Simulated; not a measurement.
**All-electron card of CuAsSe₂**

```
CELL_PARAMETERS angstrom
2.19562 1.26764 5.85715
-2.19562 1.26764 5.85715
0.00000 -2.53528 5.85715
ATOMIC_POSITIONS crystal
Cu 0.49238 0.49238 0.49238
As 0.99506 0.99506 0.99506
Se 0.13188 0.13188 0.13188
Se 0.63168 0.63168 0.63168
```

Atoms are numbered in the order listed.

The conventional cell has a = 4.391 Å, b = 4.391 Å, c = 17.571 Å, α = 90.00°, β = 90.00°, γ = 120.00°. Cu (atom 1) is surrounded by 4 Se at 2.45 to 2.58 Å. As (atom 2) is surrounded by 4 Se at 2.40 to 2.59 Å. Se (atom 3) has 1 As at 2.40 Å and 3 Cu at 2.58 Å as nearest neighbours. Around Se (atom 4) lie 1 Cu at 2.45 Å and 3 As at 2.59 Å.

Structure from Materials Project entry mp-29643 (possibly hypothetical), not relaxed further.

Methods: DFT, PBEsol, all-electron LAPW, scalar-relativistic; DFT, PBEsol, PAW with the program's default frozen-core files, scalar-relativistic.

For LAPW: a Γ-centred 7×7×7 k mesh, Fermi–Dirac smearing of 0.03 eV, basis error target 1 meV/atom, no spin polarisation. PAW takes a cutoff of 420 eV at this cell (files made with PBE, cores remade for this functional). The runs share mesh, smearing and spin set-up. Values come from LAPW unless marked.

| Quantity | Value |
| --- | --- |
| Pressure at this cell | -2.92 GPa |
| Band gap | 0.32 eV, indirect from the line H0 (-0.198, 0.198, -0.5)–L (0, 0, -0.5) to the line T (-0.5, -0.5, -0.5)–H2 (-0.5, -0.198, -0.802) (so small a gap may close at points that the mesh and path miss) |
| Stress xx, yy, zz (compression positive) | -2.89, -2.89, -2.99 GPa |
| Largest force | 0.00239 Ha/bohr on Se4 |
| Smallest direct gap on the path | 0.71 eV |
| Löwdin charges (with 0.26 e of the cell spilling out of the atomic basis, so their sizes and signs hang on that basis) | Cu1 0.55, As2 0.26, Se3 -0.40, Se4 -0.15 e |
| Bader charges (from the PAW run) | Cu1 +0.36, As2 +0.46, Se3 -0.48, Se4 -0.35 e |
| Volume per atom | 24.45 Å³ |

Cost: of two timed runs behind this (inputs of 4 atoms), the shorter needed 60 s of wall time and the longer 2.3 min, on one thread (processor not recorded). The program was a development build.
